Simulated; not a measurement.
The system is Ta2O5.

```
Ta O
1.0
     3.84141    0.00000    0.00000
     0.00000    3.86272    0.00000
    -1.81894    0.00000    6.52896
Ta O
2 5
Cartesian
  0.9667 0.0000 1.3625
  1.0558 0.0000 5.1665
  1.0112 0.0000 3.2645
  2.8771 0.0000 0.8447
  -0.8547 0.0000 5.6843
  0.9311 1.9314 1.3167
  1.0914 1.9314 5.2123
```

The cell comes from a database or a generator and needn't be the stable form of this composition.

* Program: an electronic-structure code
* Task: relaxation of cell and atoms
* Functional: BLYP
* Dispersion: D4
* Potentials or basis: built-in PAW
* Cutoff: 420 eV (not typed: the program's choice for these potentials)
* k mesh: 7 × 7 × 4
* Occupations: fermi-dirac, width 0.05 eV
* Spin: no spin polarisation

At the start: volume 13.84 Å³/atom.

Q: Where does the relaxation end?

A: It ends after 8 steps and the volume is 14.15 Å³/atom (+2.2 %); space group Cmmm (No. 65, to 0.05 Å).

Step by step:
```tsv
step	energy change (eV)	largest force (eV/Å)	volume (Å³)
1	0.0000	0.1139	96.88
2	-0.0206	0.0370	99.24
3	-0.0228	0.0313	98.96
4	-0.0235	0.0179	98.89
5	-0.0235	0.0009	98.94
6	-0.0345	0.0012	98.94
7	-0.0342	0.0009	99.02
8	-0.0345	0.0009	99.02
```

Final structure:
```cif
data_structure
_symmetry_space_group_name_H-M 'P 1'
_symmetry_Int_Tables_number 1
_cell_length_a 3.8622
_cell_length_b 3.8887
_cell_length_c 6.8664
_cell_angle_alpha 90.000
_cell_angle_beta 106.216
_cell_angle_gamma 90.000
_cell_volume 99.02
loop_
_atom_site_label
_atom_site_type_symbol
_atom_site_fract_x
_atom_site_fract_y
_atom_site_fract_z
_atom_site_occupancy
Ta1 Ta 0.35446 0.00000 0.20978 1
Ta2 Ta 0.64554 0.00000 0.79022 1
O1 O 0.50000 0.00000 0.50000 1
O2 O 0.81469 0.00000 0.13044 1
O3 O 0.18531 0.00000 0.86956 1
O4 O 0.34991 0.50000 0.20276 1
O5 O 0.65009 0.50000 0.79724 1
```

Caveat: the plane-wave basis is chosen anew once the cell has moved, so the energies of steps on either side of that aren't comparable; the pressure holds a Pulay correction of +0.7 GPa for the finite cutoff; the PAW data sets come from PBE, with cores solved anew for the run's functional, which leaves a small shift of forces and pressure.

A run of the BLYP+D4 cell relaxation behind this (7 atoms in its input) took 32 s of wall time on 4 threads of Arm Neoverse V1, with a peak memory of 0.51 GiB. The command was `dft run input.yaml --threads 4 --pin off --max-ram 11264MiB --backend cpu --events-out ev --progress --plain --runs-dir out`. The host was shared, so the time is rough. The program was a development build.
